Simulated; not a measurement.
# A vibration from a frozen displacement in MgPd

Computed with DFT PBEsol, scalar-relativistic, plane waves, PAW. Cutoff 420 eV, Γ-centred 16×16×16 k-points, Gaussian smearing of 0.15 eV. No spin polarisation. Energies are free energies at this smearing, counted from the undisturbed cell; pressure is positive in compression.

The starting cell (as given, not relaxed at this level; it stands at -1.7 GPa, and it needn't be the usual structure):

```yaml
crystal:
  lattice:
    - [3.16000, 0.00000, 0.00000]
    - [0.00000, 3.16000, 0.00000]
    - [0.00000, 0.00000, 3.16000]
  atoms:
    - { symbol: Mg, position: [0.00000, 0.00000, 0.00000] }
    - { symbol: Pd, position: [0.50000, 0.50000, 0.50000] }
```

Every Mg atom is moved by x along the Cartesian unit vector (0.707, 0.707, 0.000); the cell and all other atoms stay fixed. The cell's volume is 31.55 Å³; the moved atoms weigh 24.305 u together and the others 106.420 u. Some rows repeat others by symmetry and weren't run.

```
  x (Å)  ΔE (meV/cell) total force on the moved atoms along the move (eV/Å) pressure (GPa)
-0.5000         612.18                                                2.7850          7.3502
-0.4375         453.51                                                2.3013          5.1424
-0.3750         323.41                                                1.8702          3.2709
-0.3125         218.78                                                1.4851          1.7199
-0.2500         136.95                                                1.1394          0.4743
-0.1875          75.69                                                0.8259         -0.4795
-0.1250          33.21                                                0.5368         -1.1525
-0.0625           8.24                                                0.2643         -1.5529
 0.0000           0.00                                                0.0000         -1.6858
 0.0625           8.24                                               -0.2643         -1.5529
 0.1250          33.21                                               -0.5368         -1.1525
 0.1875          75.69                                               -0.8259         -0.4795
 0.2500         136.95                                               -1.1394          0.4743
 0.3125         218.78                                               -1.4851          1.7199
 0.3750         323.41                                               -1.8702          3.2709
 0.4375         453.51                                               -2.3013          5.1424
 0.5000         612.18                                               -2.7850          7.3502
```

**Question.** What frequency belongs to this motion?

**Answer.** The force constant is k = −dF/dx = 4.229 eV/Å², from the parabola through x = -0.0625, 0 and 0.0625. In every cell the moved atoms swing against the rest, so the mass is μ = m₁m₂/(m₁ + m₂) = 19.786 u, and ν̃ = 521.5 cm⁻¹ × √(|k|/μ) = 241 cm⁻¹, at this cell's pressure of -1.7 GPa. To first order in x, and within 1 %, the force on every atom lies along the move and, within each of the two groups, in proportion to the atom's mass, so this is itself a mode at the zone centre of this cell.

**Question.** How far does the harmonic law reach?

**Answer.** At x = -0.500 Å, kx²/2 = 528.63 meV against the computed 612.18 meV (+15.8 %): the well stiffens in this direction at large amplitude.

**Question.** The pressure changes with x². What does that say about the frequency under compression?

**Answer.** With E = k(V)x²/2, k ∝ V^(−2γ) and x scaling with the cell as V^(1/3), P − P0 = −∂E/∂V = (2γ − 2/3) ΔE/V. At x = 0.1250 Å, V(P − P0) = 31.55 × 0.53331 / 160.2 eV = 105.03 meV and ΔE = 33.21 meV, so γ = 1/3 + V(P − P0)/(2ΔE) = 1.91. This is the Grüneisen parameter of the motion under uniform scaling of the cell: shrinking the cell evenly by 1 % in volume raises the frequency by about 1.91 %.

In a metal these slopes depend on the k mesh and the smearing.

Time and hardware: 9 of the runs behind this (PBEsol single point; inputs of 2 atoms) needed 6.7 to 43 s of wall time each (median 32 s), on one thread of Arm Neoverse V1. Launch command: `dft run input.yaml --threads 1 --pin off --max-ram 2560MiB --backend cpu --events-out ev --progress --plain --runs-dir out`. The hosts were shared, and the program was a development build.
